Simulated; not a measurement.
# Al (P6_3/mmc): a series of runs

The runs below take Al through relaxation of cell and atoms, with PBEsol.

Program: an electronic-structure code. These are calculated values, not measurements. Logs are shortened: lines on timing, memory, paths and dates and some standing lists are left out, and cuts for length are marked.

### 1 The crystal as given

Symmetry: P6_3/mmc, No. 194, hexagonal system. The conventional cell has a = 2.812 Å, b = 2.812 Å, c = 4.867 Å, α = 90.00°, β = 90.00°, γ = 120.00°. Al (site symmetry -6m2) has 12 Al at 2.81 to 2.93 Å as nearest neighbours.

This isn't the form of Al at room conditions, which is fcc.

### 2 Relaxation of cell and atoms, PBEsol, target pressure 10 GPa, at which the enthalpy is minimised

Contents of input.yaml:

```yaml
crystal:
  lattice:
    - [2.8124553515, 0.0, 0.0]
    - [-1.4062276757, 2.4356577814, 0.0]
    - [0.0, 0.0, 4.86685]
  atoms:
    - { symbol: Al, position: [0.3333333333, 0.6666666667, 0.25] }
    - { symbol: Al, position: [0.6666666667, 0.3333333333, 0.75] }
hamiltonian:
  xc: pbesol
  pseudopotentials: { kind: paw }
kpoints:
  mp_grid: { grid: [11, 11, 6] }
scf:
  occupations: { method: fermi_dirac, width: 0.05 }
output:
  forces: true
  stress: true
  eigenvalues: true
  write_density: true
  write_potential: true
  elf: true
  volumetric_format: npy
relax:
  f_tol: 0.01
  max_steps: 40
  cell: { stress_tol: 0.05, p_target: 10.0 }
```

Potentials or basis: built-in PAW.

Started as:

```console
dft run input.yaml --threads 2 --pin off --max-ram 5632MiB --backend cpu --events-out ev --progress --plain --runs-dir out
```

Log:

```text
Warning: RAYON_NUM_THREADS=2 ignored (pool sized by the plan → 2); use --threads N
Engine: dft, x86_64-unknown-linux-gnu
Pseudopotentials: kind: paw
Pseudopotential: Al, paw, valence charge 3, recommended cutoff 420 eV (normal), Al.paw
Functional definition: PBEsol
  exchange = pbesol_x
  correlation = pbesol_c
Crystal: 2 atoms, lattice volume = 33.339 Å³
Basis set: ecut = 420 eV, 665 PW (Γ), exchange–correlation on 40×40×72 points (8 copies of the dense FFT grid, shifted against one another)
Bands: 7, of which v1, the nominal top of the filled ones, is band 3 counted from 1 (2 counted from 0)
Symmetry: 24 space group operations
Space group: P63/mmc (ITA 194), of the structure as read, at distance tolerance 3.2e-5 Å
k-points: 64 of 726
Non-local potential: Al, projectors of the file, l = 0: 2, l = 1: 2, l = 2: 1
PAW form: soft (Blöchl's): semilocal exchange-correlation on the pseudo side does not see the compensation charge
PAW frozen core: Al, regenerated for the run's functional, and the local potential with it (the file was generated under x = pbe(κ = 0.804, μ = 0.2195149727645171), c = pbe(β = 0.06672455060314922))
PAW one-centre angular grid: Al, 110 points (default); XC on 64 Gauss nodes
Initial density: superposition of atomic densities (neutral atoms: chi_scale 0, normalization atom), corrected by the library's trained network
Initial wavefunctions: pseudopotential atomic-orbital guess
Functional: x = pbesol(κ = 0.804, μ = 0.12345679012345678), c = pbesol(β = 0.046)
SCF iter   1: F=—  HF=-1049.035630 eV  |F-HF|=—  |Δ(HF+E_count)|=         —  Δρ=1.71e-3  dr2=1.06e-3  ethr=1.77e-3  ⟨swp⟩=5.5  Hψ=3795  notcnv=0
preconditioner: auto → none  [insulator: Δε(μ)=0.209 eV  Ē_g=8.966 eV  σ=0.050 eV  W_gap=0.74  n_scr=2 (ndim 8)  ℏωp=15.8 eV  f_vac=0.000  D(μ)=0.49/eV (n_scr^D=2)  ε∞_Penn≈4.1]
SCF iter   2: F=—  HF=-1049.035440 eV  |F-HF|=—  |Δ(HF+E_count)|=   1.90e-4  Δρ=7.01e-4  dr2=1.58e-4  ethr=1.76e-5  ⟨swp⟩=1.3  Hψ=986  notcnv=0
SCF iter   3: F=—  HF=-1049.035406 eV  |F-HF|=—  |Δ(HF+E_count)|=   3.39e-5  Δρ=5.88e-5  dr2=4.59e-7  ethr=2.64e-6  ⟨swp⟩=1.5  Hψ=515  notcnv=0
SCF iter   4: F=—  HF=-1049.035425 eV  |F-HF|=—  |Δ(HF+E_count)|=   1.87e-5  Δρ=6.58e-6  dr2=8.26e-9  ethr=7.64e-9  ⟨swp⟩=1.9  Hψ=559  notcnv=0
iter 5 did not close the SCF: its close was put off for the readings that it lacked (scf_convergence_deferred on its scf_iter line)
SCF iter   5: F=-1049.035425 eV  HF=-1049.035425 eV  |F-HF|=1.91e-11  |Δ(HF+E_count)|=   2.12e-9  Δρ=4.19e-7  dr2=5.52e-11  ethr=1.38e-10  ⟨swp⟩=1.5  Hψ=530  notcnv=0
SCF iter   6: F=-1049.035425 eV  HF=-1049.035425 eV  |F-HF|=0.00e0  |Δ(HF+E_count)|=  1.07e-11  Δρ=3.69e-8  dr2=3.59e-13  ethr=1.00e-12  ⟨swp⟩=3.6  Hψ=1969  notcnv=0
SCF 1 converged in 6 iterations: F = -1049.035425 eV  dr2 = 3.59e-13
relax step   1: F+E_penalty+E_count = -1049.03542500 eV  Δ(F+E_penalty+E_count) = +0.000e0 eV  max|allowed force component| = 1.214e-17 eV/Å  Δτ_max = 0.0000 Å  P = -1.335 GPa  Ω = 33.339 Å³  (6 SCF iters, accepted)
Crystal: 2 atoms, lattice volume = 30.052 Å³
Basis set: ecut = 420 eV, 585 PW (Γ), exchange–correlation on 40×40×72 points (8 copies of the dense FFT grid, shifted against one another)
Initial density: handed on by an earlier stage of this run
Initial wavefunctions: those handed on with the density
iter 1 solved again at ethr=4.89e-5 eV; its pass at ethr=3.10e-3 eV (dr2=2.93e-3 eV) is discarded
SCF iter   1: F=—  HF=-1048.994851 eV  |F-HF|=—  |Δ(HF+E_count)|=         —  Δρ=3.06e-3  dr2=2.99e-3  ethr=4.89e-5  ⟨swp⟩=1.0  Hψ=4471  notcnv=0
preconditioner: auto → none  [insulator: Δε(μ)=0.123 eV  Ē_g=9.573 eV  σ=0.050 eV  W_gap=0.52  n_scr=2 (ndim 8)  ℏωp=16.6 eV  f_vac=0.000  D(μ)=0.60/eV (n_scr^D=2)  ε∞_Penn≈4.0]
SCF iter   2: F=—  HF=-1048.992275 eV  |F-HF|=—  |Δ(HF+E_count)|=   2.58e-3  Δρ=1.40e-3  dr2=6.12e-4  ethr=4.89e-5  ⟨swp⟩=1.0  Hψ=450  notcnv=0
SCF iter   3: F=—  HF=-1048.991517 eV  |F-HF|=—  |Δ(HF+E_count)|=   7.57e-4  Δρ=3.44e-5  dr2=2.76e-7  ethr=1.02e-5  ⟨swp⟩=1.2  Hψ=477  notcnv=0
SCF iter   4: F=—  HF=-1048.991502 eV  |F-HF|=—  |Δ(HF+E_count)|=   1.51e-5  Δρ=2.44e-6  dr2=7.27e-10  ethr=3.33e-9  ⟨swp⟩=8.3  Hψ=3067  notcnv=0
SCF iter   5: F=-1048.991502 eV  HF=-1048.991502 eV  |F-HF|=1.18e-11  |Δ(HF+E_count)|=   1.49e-9  Δρ=3.44e-7  dr2=2.10e-11  ethr=1.21e-11  ⟨swp⟩=3.9  Hψ=1686  notcnv=0
SCF 2 converged in 5 iterations: F = -1048.991502 eV  dr2 = 2.10e-11
relax step   2: F+E_penalty+E_count = -1048.99150210 eV  Δ(F+E_penalty+E_count) = +4.392e-2 eV  max|allowed force component| = 1.388e-17 eV/Å  Δτ_max = 0.0000 Å  P = +8.093 GPa  Ω = 30.052 Å³  energy of the carried Pulay correction = +1.246e-3 eV  (5 SCF iters, dr2 threshold 2.00e-7 eV, accepted)
Crystal: 2 atoms, lattice volume = 29.153 Å³
Basis set: ecut = 420 eV, 573 PW (Γ), exchange–correlation on 40×40×72 points (8 copies of the dense FFT grid, shifted against one another)
iter 1 solved again at ethr=3.81e-5 eV; its pass at ethr=3.10e-3 eV (dr2=2.29e-3 eV) is discarded
[... 24 lines left out ...]
SCF 5 converged in 3 iterations: F = -1048.970987 eV  dr2 = 1.35e-10
relax step   5: F+E_penalty+E_count = -1048.97098735 eV  Δ(F+E_penalty+E_count) = +5.623e-4 eV  max|allowed force component| = 9.252e-18 eV/Å  Δτ_max = 0.0000 Å  P = +9.986 GPa  Ω = 29.536 Å³  energy of the carried Pulay correction = +1.438e-3 eV  (3 SCF iters, dr2 threshold 4.87e-8 eV, accepted)
Crystal: 2 atoms, lattice volume = 29.532 Å³
iter 1 solved again at ethr=1.15e-9 eV; its pass at ethr=3.10e-3 eV (dr2=6.90e-8 eV) is discarded
SCF iter   1: F=—  HF=-1048.970770 eV  |F-HF|=—  |Δ(HF+E_count)|=         —  Δρ=1.40e-5  dr2=6.85e-8  ethr=1.15e-9  ⟨swp⟩=2.4  Hψ=4116  notcnv=0
SCF iter   2: F=—  HF=-1048.970753 eV  |F-HF|=—  |Δ(HF+E_count)|=   1.67e-5  Δρ=5.46e-6  dr2=1.03e-8  ethr=1.14e-9  ⟨swp⟩=2.0  Hψ=640  notcnv=0
SCF iter   3: F=-1048.970753 eV  HF=-1048.970753 eV  |F-HF|=1.89e-11  |Δ(HF+E_count)|=   4.91e-9  Δρ=2.72e-7  dr2=2.09e-11  ethr=1.15e-10  ⟨swp⟩=5.8  Hψ=1584  notcnv=0
SCF 6 converged in 3 iterations: F = -1048.970753 eV  dr2 = 2.09e-11
relax step   6: F+E_penalty+E_count = -1048.97075310 eV  Δ(F+E_penalty+E_count) = +2.343e-4 eV  max|allowed force component| = 4.626e-18 eV/Å  Δτ_max = 0.0000 Å  P = +10.001 GPa  Ω = 29.532 Å³  energy of the carried Pulay correction = +1.439e-3 eV  (3 SCF iters, dr2 threshold 6.89e-9 eV, accepted)
Basis set: ecut = 420 eV, 573 PW (Γ), exchange–correlation on 40×40×64 points (8 copies of the dense FFT grid, shifted against one another)
Initial wavefunctions: pseudopotential atomic-orbital guess (no wavefunctions were taken with the density)
iter 1 solved again at ethr=2.83e-9 eV; its pass at ethr=3.10e-3 eV (dr2=1.70e-7 eV) is discarded
SCF iter   1: F=—  HF=-1048.970095 eV  |F-HF|=—  |Δ(HF+E_count)|=         —  Δρ=5.92e-5  dr2=9.31e-8  ethr=2.83e-9  ⟨swp⟩=3.2  Hψ=5237  notcnv=0
SCF iter   2: F=—  HF=-1048.970102 eV  |F-HF|=—  |Δ(HF+E_count)|=   6.84e-6  Δρ=2.96e-5  dr2=2.29e-8  ethr=1.55e-9  ⟨swp⟩=2.5  Hψ=654  notcnv=0
SCF iter   3: F=—  HF=-1048.970102 eV  |F-HF|=—  |Δ(HF+E_count)|=   5.76e-8  Δρ=1.19e-6  dr2=2.69e-10  ethr=3.82e-10  ⟨swp⟩=2.0  Hψ=640  notcnv=0
SCF iter   4: F=—  HF=-1048.970102 eV  |F-HF|=—  |Δ(HF+E_count)|=    0.00e0  Δρ=4.40e-7  dr2=3.60e-11  ethr=1.00e-12  ⟨swp⟩=4.9  Hψ=1601  notcnv=0
SCF iter   5: F=-1048.970102 eV  HF=-1048.970102 eV  |F-HF|=2.27e-13  |Δ(HF+E_count)|=  6.82e-13  Δρ=3.65e-8  dr2=3.42e-13  ethr=1.00e-12  ⟨swp⟩=4.3  Hψ=1261  notcnv=0
SCF 7 converged in 5 iterations: F = -1048.970102 eV  dr2 = 3.42e-13
relax step   7: F+E_penalty+E_count = -1048.97010205 eV  Δ(F+E_penalty+E_count) = +6.510e-4 eV  max|allowed force component| = 4.626e-18 eV/Å  Δτ_max = 0.0000 Å  P = +9.945 GPa  Ω = 29.532 Å³  stress off target by 5.60e-2 GPa  SCF on the basis re-selected at this cell (its energy is not comparable with the rows above)  (5 SCF iters)
basis re-selected at this cell: Δ(F+E_penalty+E_count) = +6.510e-4 eV, ΔP = -0.056 GPa vs the last step (what re-selecting the basis moved, of the pressure what is left beyond the Pulay correction that the steps carried, after the strain that the cell walked since its last selection, with what the two solves' SCF thresholds leave and, on support functions, any second-order correction that the steps lacked; it is no measure of the basis error at this ecutwfc). The dense FFT grid was sized anew with the basis: this SCF ran on 20×20×32 points, the steps before it on 20×20×36, so part of this shift can come from that change (see relax.cell in the input reference). This SCF's stress stands 5.60e-2 GPa from its target on what of the cell is left free (relax.cell.stress_tol is 5.00e-2 GPa) and its largest allowed force component is 4.63e-18 eV/Å (relax.f_tol is 1.00e-2 eV/Å): not within both, so this SCF does not close the relaxation
Crystal: 2 atoms, lattice volume = 29.519 Å³
iter 1 solved again at ethr=7.46e-10 eV; its pass at ethr=3.10e-3 eV (dr2=4.48e-8 eV) is discarded
SCF iter   1: F=—  HF=-1048.969275 eV  |F-HF|=—  |Δ(HF+E_count)|=         —  Δρ=1.34e-5  dr2=5.21e-8  ethr=7.46e-10  ⟨swp⟩=2.2  Hψ=4182  notcnv=0
preconditioner: auto → none  [metal: Δε(μ)=0.074 eV  Ē_g=9.657 eV  σ=0.050 eV  W_gap=0.34  n_scr=2 (ndim 8)  ℏωp=16.7 eV  f_vac=0.000  D(μ)=0.58/eV (n_scr^D=2)]
SCF iter   2: F=—  HF=-1048.969282 eV  |F-HF|=—  |Δ(HF+E_count)|=   6.70e-6  Δρ=6.86e-6  dr2=1.35e-8  ethr=7.46e-10  ⟨swp⟩=2.1  Hψ=640  notcnv=0
SCF iter   3: F=-1048.969282 eV  HF=-1048.969282 eV  |F-HF|=5.71e-11  |Δ(HF+E_count)|=   1.73e-8  Δρ=9.91e-7  dr2=2.50e-10  ethr=1.30e-10  ⟨swp⟩=5.6  Hψ=1538  notcnv=0
SCF 8 converged in 3 iterations: F = -1048.969282 eV  dr2 = 2.50e-10
relax step   8: F+E_penalty+E_count = -1048.96928202 eV  Δ(F+E_penalty+E_count) = +8.200e-4 eV  max|allowed force component| = 6.072e-18 eV/Å  Δτ_max = 0.0000 Å  P = +9.999 GPa  Ω = 29.519 Å³  energy of the carried Pulay correction = +5.478e-6 eV  (3 SCF iters, dr2 threshold 7.83e-9 eV, accepted)
iter 1 solved again at ethr=1.65e-9 eV; its pass at ethr=3.10e-3 eV (dr2=9.91e-8 eV) is discarded
SCF iter   1: F=—  HF=-1048.969268 eV  |F-HF|=—  |Δ(HF+E_count)|=         —  Δρ=2.68e-6  dr2=1.48e-9  ethr=1.65e-9  ⟨swp⟩=3.3  Hψ=5262  notcnv=0
SCF iter   2: F=—  HF=-1048.969275 eV  |F-HF|=—  |Δ(HF+E_count)|=   6.76e-6  Δρ=5.05e-7  dr2=3.89e-11  ethr=2.46e-11  ⟨swp⟩=2.2  Hψ=689  notcnv=0
SCF iter   3: F=-1048.969275 eV  HF=-1048.969275 eV  |F-HF|=4.55e-13  |Δ(HF+E_count)|=  1.14e-12  Δρ=2.83e-7  dr2=1.03e-11  ethr=1.00e-12  ⟨swp⟩=4.9  Hψ=1766  notcnv=0
SCF 9 converged in 3 iterations: F = -1048.969275 eV  dr2 = 1.03e-11
relax step   9: F+E_penalty+E_count = -1048.96927506 eV  Δ(F+E_penalty+E_count) = +6.963e-6 eV  max|allowed force component| = 6.361e-18 eV/Å  Δτ_max = 0.0000 Å  P = +9.999 GPa  Ω = 29.519 Å³  stress off target by 1.21e-3 GPa  SCF on the basis re-selected at this cell (its energy is not comparable with the rows above)  (3 SCF iters)
basis re-selected at this cell: Δ(F+E_penalty+E_count) = +6.963e-6 eV, ΔP = -0.000 GPa vs the last step (what re-selecting the basis moved, of the pressure what is left beyond the Pulay correction that the steps carried, after the strain that the cell walked since its last selection, with what the two solves' SCF thresholds leave and, on support functions, any second-order correction that the steps lacked; it is no measure of the basis error at this ecutwfc). This SCF's stress stands 1.21e-3 GPa from its target on what of the cell is left free (relax.cell.stress_tol is 5.00e-2 GPa) and its largest allowed force component is 6.36e-18 eV/Å (relax.f_tol is 1.00e-2 eV/Å): within both
SCF converged after 3 iterations
Free energy (F): -1048.969275 eV
Harris-Foulkes:  -1048.969275 eV  (|F-HF|=4.55e-13)
Internal energy: -1048.964567 eV  (E = F + TS)
E sigma→0 (E₀):  -1048.966921 eV
Entropy (-TS):   -0.004708 eV (-2.354 meV/atom)
Fermi energy:    9.122525 eV
--- Per-component energies (eV) ---
  E_band       = 26.150984
  E_kinetic    = 49.155674
  E_local      = 22.920202  (includes V_loc(G=0)·N_el)
  E_nonlocal   = 21.438317
  E_hartree    = 0.253146
  E_xc         = -80.347153
  E_vxc        = -60.266107  (∫ρ·V_xc dr)
  E_paw        = -909.835402  (= ΣΔE_a)
  E_vpaw       = -7.603391  (= ΣTr[D̂ρ^β])
  E_aug_tail   = -0.000005  (compensation charges beyond the density's cutoff)
  E_ewald      = -152.587625
  E_core_change = 0.038278  (= ΣΔE_core)
  E_smearing   = -0.004708  (= −TS)
  E_closure    = -0.000000  (closes the sum)
  Σ components = -1048.969275   (vs F -1048.969275, Δ=0.00e0)
--- Forces (eV/Å), atoms counted from 1 ---
  atom   1  Al     0.00000000    -0.00000000     0.00000000
  atom   2  Al    -0.00000000     0.00000000     0.00000000
  max |Σ_I F_I| component: 1.16e-18 eV/Å
--- Stress (GPa, compression-positive) ---
        9.998786       0.000000       0.000000
        0.000000       9.998786       0.000000
        0.000000      -0.000000       9.999318
  P = ⅓ Tr σ = 9.9990 GPa (99.990 kbar)
--- Band table (eV; the first three rows and the last of 64) ---
  k-point 0: bands = ["-2.8243", "3.9862", "4.4086", "20.7655", "20.7655", "20.7752", "20.7752"]
  k-point 1: bands = ["-2.6244", "2.0797", "6.6611", "19.2987", "20.8986", "20.8986", "20.9282"]
  k-point 2: bands = ["-2.0266", "0.3368", "9.4397", "15.8725", "21.2710", "21.2710", "21.3429"]
  k-point 63: bands = ["6.1229", "6.1229", "7.0563", "7.0563", "9.1981", "9.1981", "19.6506"]
--- Relaxed structure (7 steps of the walk, 7 accepted, 2 SCFs on fresh bases) ---
  F+E_penalty+E_count = -1048.96927506 eV   max|allowed force component| = 6.361e-18 eV/Å   (the final SCF, on the basis selected at the relaxed cell)
  cell:  # Å, volume = 29.5192 Å³
    - [2.742907179401342, -2.8153632644185104e-11, -5.011684007628706e-29]
    - [-1.3714535896762892, 2.3754272975983595, 4.228640215410732e-18]
    - [1.164926387210438e-33, 8.449527593480123e-18, 4.5305610685251985]
  atoms:
    - { symbol: Al, position: [0.33333333333333337, 0.6666666666666666, 0.24999999999999997] }
    - { symbol: Al, position: [0.6666666666666667, 0.33333333333333337, 0.75] }
```

Wall time 5.7 s (2 threads of AMD EPYC 7R43 (Zen 3), shared host); peak memory 0.35 GiB.

Results:

```yaml
Free_energy: -1048.9693 eV
Relaxed_volume: 14.76 Å³/atom
Relaxed_cell: a = 2.743 Å, b = 2.743 Å, c = 4.531 Å, α = 90.00°, β = 90.00°, γ = 120.00°
Space_group_after_relaxing_to_0.05_Å: P6_3/mmc (No. 194)
Energy_change_on_relaxing_the_enthalpy_is_what_falls: +33.1 meV/atom
Ionic_steps: 9
Pressure_after_relaxing: 10.0 GPa
Band_gap_on_the_k_mesh: none (metal or under the smearing width)
```

The path:
```
step  energy change (eV)  largest force (eV/Å)  volume (Å³)
   1              0.0000                0.0000        33.34
   2              0.0439                0.0000        30.05
   3              0.0929                0.0000        29.15
   4              0.0639                0.0000        29.55
   5              0.0644                0.0000        29.54
   6              0.0647                0.0000        29.53
   7              0.0653                0.0000        29.53
   8              0.0661                0.0000        29.52
   9              0.0662                0.0000        29.52
```

Final structure:
```yaml
crystal:
  lattice:
    - [2.74291, 0.00000, 0.00000]
    - [-1.37145, 2.37543, 0.00000]
    - [0.00000, 0.00000, 4.53056]
  atoms:
    - { symbol: Al, position: [0.33333, 0.66667, 0.25000] }
    - { symbol: Al, position: [0.66667, 0.33333, 0.75000] }
```

Levels at points of the mesh, in eV from the Fermi level:
| k point | band 1 | band 2 | band 3 | band 4 | band 5 | band 6 |
| --- | --- | --- | --- | --- | --- | --- |
| (0.00, 0.00, 0.00) | -11.95 | -5.14 | -4.71 | 11.64 | 11.64 | 11.65 |
| (0.00, 0.00, -0.50) | -10.16 | -10.16 | 3.40 | 3.40 | 12.52 | 12.52 |

Caveat: the plane-wave basis is chosen anew once the cell has moved, so the energies of steps on either side of that aren't comparable; the PAW data sets come from PBE, with cores solved anew for the run's functional, which leaves a small shift of forces and pressure.

### 3 Relaxation of cell and atoms, PBEsol, target pressure 20 GPa, at which the enthalpy is minimised

input.yaml, as its differences from that of step 2:

```diff
@@ -19,6 +19,2 @@
   eigenvalues: true
-  write_density: true
-  write_potential: true
-  elf: true
-  volumetric_format: npy
 relax:
@@ -26,2 +22,2 @@
   max_steps: 40
-  cell: { stress_tol: 0.05, p_target: 10.0 }
+  cell: { stress_tol: 0.05, p_target: 20.0 }
```

Potentials or basis: built-in PAW.

Started as:

```console
dft run input.yaml --threads 2 --pin off --max-ram 5632MiB --backend cpu --events-out ev --progress --plain --runs-dir out
```

Run time: 4.6 s. Hardware: 2 threads of AMD EPYC 7R43 (Zen 3), shared host; peak memory 0.35 GiB.

Results (log left out):

```
Free energy                                            : -1048.7798 eV
Relaxed volume                                         : 13.73 Å³/atom
Relaxed cell                                           : a = 2.681 Å, b = 2.681 Å, c = 4.412 Å, α = 90.00°, β = 90.00°, γ = 120.00°
Space group after relaxing (to 0.05 Å)                 : P6_3/mmc (No. 194)
Energy change on relaxing (the enthalpy is what falls) : +127.8 meV/atom
Ionic steps                                            : 8
Pressure after relaxing                                : 20.0 GPa
Band gap on the k mesh                                 : none (metal or under the smearing width)
```

Step by step:
```
step  energy change (eV)  largest force (eV/Å)  volume (Å³)
   1              0.0000                0.0000        33.34
   2              0.0803                0.0000        29.53
   3              0.2966                0.0000        27.14
   4              0.2506                0.0000        27.49
   5              0.2533                0.0000        27.47
   6              0.2540                0.0000        27.47
   7              0.2556                0.0000        27.46
   8              0.2556                0.0000        27.46
```

Final structure:
```xyz
2
Lattice="2.6808 0.0000 0.0000 -1.3404 2.3217 0.0000 0.0000 0.0000 4.4118" Properties=species:S:1:pos:R:3 pbc="T T T"
Al    0.0000    1.5478    1.1030
Al    1.3404    0.7739    3.3089
```

Levels at points of the mesh, in eV from the Fermi level:
```csv
k point,band 1,band 2,band 3,band 4,band 5,band 6,band 7
"(0.00, 0.00, 0.00)",-12.49,-5.43,-4.79,12.01,12.01,12.21,12.21
"(0.00, 0.00, -0.50)",-10.61,-10.61,3.62,3.62,12.88,12.88,12.88
```

Caveat: the volume moved by over 15 %; the plane-wave basis is chosen anew once the cell has moved, so the energies of steps on either side of that aren't comparable; the PAW data sets come from PBE, with cores solved anew for the run's functional, which leaves a small shift of forces and pressure.

[end of part 1 of 2]
